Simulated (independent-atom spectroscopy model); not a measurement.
NaSbSe₂: electron backscattering and penetration

Material: NaSbSe₂, density 4.885 g/cm³ (from a DFT-relaxed cell). Monte Carlo simulation with 6000 electron tracks, free-atom Dirac elastic cross sections and the Joy-Luo stopping power; no straggling, secondaries or channelling.

Input settings:

```yaml
task: "sem"
elements: ["Na", "Sb", "Se"]
counts: [1, 1, 2]
density: 4.885   # g/cm^3
beam_energy: [2, 3, 7]   # keV
tilt: 45   # deg
```

Beam tilt 45° from the normal.

| beam (keV) | backscatter coefficient | mean exit energy / beam energy | depth holding 99 % of tracks (nm) | median deposition depth (nm) | radius holding 90 % of exits (nm) |
| --- | --- | --- | --- | --- | --- |
| 2 | 0.42 | 0.71 | 54 | 14 | 31 |
| 3 | 0.43 | 0.73 | 95 | 25 | 54 |
| 7 | 0.44 | 0.74 | 350 | 92 | 200 |

Run: 0.39 s of CPU time on 1 thread of Intel(R) Xeon(R) Processor @ 2.60GHz (shared host), peak memory 0.87 GiB.
